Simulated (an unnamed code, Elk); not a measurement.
**Deep levels in ZrOs**

```
Zr Os
1.0
     3.26300    0.00000    0.00000
     0.00000    3.26300    0.00000
     0.00000    0.00000    3.26300
Zr Os
1 1
Cartesian
  1.6315 1.6315 1.6315
  0.0000 0.0000 0.0000
```

Atom numbers follow the list: Zr1, Os2.

The cell is COD entry 1523503, as deposited and not checked against the literature; nothing was relaxed.

Theory: Elk 11.2.3 with local patches, DFT, PBE, all-electron APW+lo, Dirac cores, scalar-relativistic bands.

Numerical set-up: a Γ-centred 10×10×10 k mesh, Fermi–Dirac smearing of 0.0272 eV, R·Kmax = 8 on the mean sphere radius, lmax = 10, no spin polarisation; the unnamed code's LAPW agrees with Elk's plain run of this crystal in finding no gap (where the two part, Elk's levels and gaps are left out).

Levels are Kohn–Sham eigenvalues in eV below the Fermi level. Cores are solved by the Dirac equation on point nuclei, without Breit or QED terms; the bands are scalar-relativistic. These are initial-state values: measured binding energies are usually larger (except deep s levels of the heaviest atoms), while splittings and shifts carry over better.

Zr1 (sphere radius 2.37 bohr, 37.48 e inside): 1s 17811.3, 2s 2462.4, 2p1/2 2253.5, 2p3/2 2167.6, 3s 398.55, 3p1/2 320.80, 3p3/2 307.14, 3d3/2 170.11, 3d5/2 167.61
Os2 (sphere radius 2.55 bohr, 74.53 e inside): 1s 73766.2, 2s 12833.6, 2p1/2 12285.1, 2p3/2 10753.6, 3s 2982.4, 3p1/2 2737.5, 3p3/2 2403.5, 3d3/2 1994.08, 3d5/2 1921.74, 4s 625.21, 4p1/2 522.48, 4p3/2 444.03, 4d3/2 275.69, 4d5/2 261.16

**Question.** What are the spin–orbit splittings of the core shells of Os2?

**Answer.** 2p 1531.5 eV, 3p 334.0 eV, 3d 72.3 eV, 4p 78.5 eV, 4d 14.5 eV.

Shifts from these values (positive: deeper below the Fermi level) under changes of the run:

```json
{"change": "functional PBEsol", "Zr1 1s (eV)": "-11.79", "Zr1 3d5/2 (eV)": "-0.06", "Os2 1s (eV)": "-26.70", "Os2 4d5/2 (eV)": "-0.20"}
{"change": "volume scaled by 0.97", "Zr1 1s (eV)": "-0.12", "Zr1 3d5/2 (eV)": "-0.10", "Os2 1s (eV)": "+0.02", "Os2 4d5/2 (eV)": "+0.03"}
{"change": "functional AM05", "Zr1 1s (eV)": "-24.22", "Zr1 3d5/2 (eV)": "+0.01", "Os2 1s (eV)": "-57.07", "Os2 4d5/2 (eV)": "-0.30"}
{"change": "volume scaled by 0.9405", "Zr1 1s (eV)": "-0.23", "Zr1 3d5/2 (eV)": "-0.20", "Os2 1s (eV)": "+0.04", "Os2 4d5/2 (eV)": "+0.06"}
{"change": "volume scaled by 1.06", "Zr1 1s (eV)": "+0.33", "Zr1 3d5/2 (eV)": "+0.30", "Os2 1s (eV)": "+0.07", "Os2 4d5/2 (eV)": "+0.05"}
{"change": "volume scaled by 1.03", "Zr1 1s (eV)": "+0.16", "Zr1 3d5/2 (eV)": "+0.15", "Os2 1s (eV)": "+0.03", "Os2 4d5/2 (eV)": "+0.02"}
```

Wall times with 2 atoms in the input: unnamed code, 34 s. They ran on one thread of various Arm Neoverse and Intel Xeon processors (where recorded). The times give a sense of scale. Some hosts were shared, and the unnamed code was a development build.
